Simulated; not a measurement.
# AlGaP₂: from supercell energies to defect levels (H interstitial)

Theory: DFT PBE, scalar-relativistic, plane waves, PAW. Run with 420 eV cutoff, 2×2×2 k-mesh, shifted by half a step, Gaussian smearing of 0.01 eV, collinear spin in charge 0 alone.

Host crystal, relaxed:

```
Al Ga P
1.0
     3.89608    0.00000    0.00000
     0.00000    3.89608    0.00000
     0.00000    0.00000    5.50200
Al Ga P
1 1 2
Direct
  0.50000 0.50000 0.50000
  0.00000 0.00000 0.00000
  0.00000 0.50000 0.25116
  0.50000 0.00000 0.74884
```

The H interstitial was set at (0.000, 0.500, 0.750) of the host cell, in a supercell of 32 sites (668 Å³), relaxed at fixed cell in each charge q, from a start with the atoms near it displaced at random. In charges +1, 0 some atom moved by up to 2.5 Å, so the relaxed defect can differ in kind from the start: near the site, 2 Al at 2.38 Å, 2 Ga at 2.38 Å, 5 P at 2.75 Å, 1 P at 2.76 Å became 1 P at 1.44 Å, 1 Al at 1.88 Å, 1 Ga at 2.97 Å, 1 Ga at 2.99 Å (charge +1); 2 Al at 2.00 Å, 1 P at 2.10 Å (charge 0). The host's Kohn–Sham gap is 1.63 eV and its static dielectric constant 11.6 (mean). For each charge: the supercell's free energy over the neutral one with q electrons exchanged at the valence band top, F(q) − F(0) + qE_v; the image-charge term; and the term that aligns the potential far from the defect with the host's.

| q | F(q) − F(0) + qE_v (eV) | image charge (eV) | alignment (eV) |
| --- | --- | --- | --- |
| +1 | -1.513 | 0.205 | 0.024 |
| 0 | 0.000 | 0.000 | 0.000 |
| -1 | 0.140 | 0.205 | -0.055 |

Task: Add the terms and find the levels between neighbouring charges, ε(q/q′) = [A(q′) − A(q)]/(q − q′), with and without the two corrections.

Result: A(q): -1.284 eV for +1, 0.000 eV for 0, 0.290 eV for -1.
| level | corrected (eV over E_v) | uncorrected (eV) |
| --- | --- | --- |
| (+1/0) | 1.28 | 1.51 |
| (0/-1) | 0.29 | 0.14 |

As a check, a point charge in a simple cubic cell of this volume has q²αe²/(2εL) = 0.202 q² eV (e² = 14.40 eV Å, α = 2.837, L = 8.74 Å); the shape of the real cell can change it somewhat. The term grows as q², so it pushes donor levels down and acceptor levels up.

Task: Which of these charges is lowest with the Fermi level at the valence band top, at mid-gap and at the conduction band bottom?

Result: The line A(q) + qE_F that lies lowest gives the charge: +1 at E_F = 0.00 eV, -1 at E_F = 0.82 eV, -1 at E_F = 1.63 eV. The level (+1/0) lies above (0/-1), so charge 0 is never the lowest: a negative-U pattern, with a direct (+1/-1) level at 0.79 eV. Charges beyond those computed could lie lower near the band edges.

Task: The neutral defect forms at 1.95 eV with atoms taken from and returned to the elements. What are the formation energies at those three Fermi levels, and what share of sites would hold the defect at 1200 K with E_F at mid-gap, if the host still stood at that temperature?

Result: E_f = E_f(0) + A(q) + qE_F = 0.67, 1.43, 0.61 eV. In the dilute limit the share is exp(−E_f/k_BT) = exp(−1.427/0.1034) = 1.0×10⁻⁶, leaving out degeneracy and vibrational entropy. This is the H-rich limit; a poorer supply of H, or a competing compound of it, raises E_f. The small cell and the narrow Kohn–Sham gap leave errors of tenths of an eV or more, which change the share by orders of magnitude.

Interstitial hydrogen is amphoteric here: of the charges computed, +1 is lowest in p-type material and -1 in n-type, so it would counteract either kind of doping. The crossover at 0.79 eV lies close to mid-gap. The inverted level order is already present without the corrections, which only narrow it.

The cause is probably the different bonding each charge prefers. The proton binds to a phosphorus lone pair or bond-electron density, and its P–H distance of 1.44 Å is that of a normal covalent bond, with the Al contact at 1.88 Å weaker. Hydride, with its filled 1s shell, is instead favoured electrostatically by electropositive Al and Ga neighbours. Neutral hydrogen has an unpaired electron and gains fully from neither arrangement, so two neutral centres lower their energy by disproportionating into H⁺ and H⁻.

A lower-lying neutral geometry, if one was missed, would weaken the negative-U character but leave the direct (+1/-1) level unchanged, since the neutral energy cancels there.

Cost: 8 of the runs behind this took 1.9 s to 4.9 min of wall time each (median 17 s), on 1 to 4 threads of Arm Neoverse V2 (where recorded). For example: PBE single point (32 atoms), 7.1 s on 4 threads; PBE relaxation (3 runs, 33 atoms), 1.8 to 4.9 min each on 4 threads. Launch command of the longest: `dft run input.yaml --threads 4 --pin off --max-ram 10240MiB --backend cpu --events-out ev --progress --plain --runs-dir out`. This isn't a like-for-like benchmark. Some machines were shared, so the times are rough. The program was a development build.
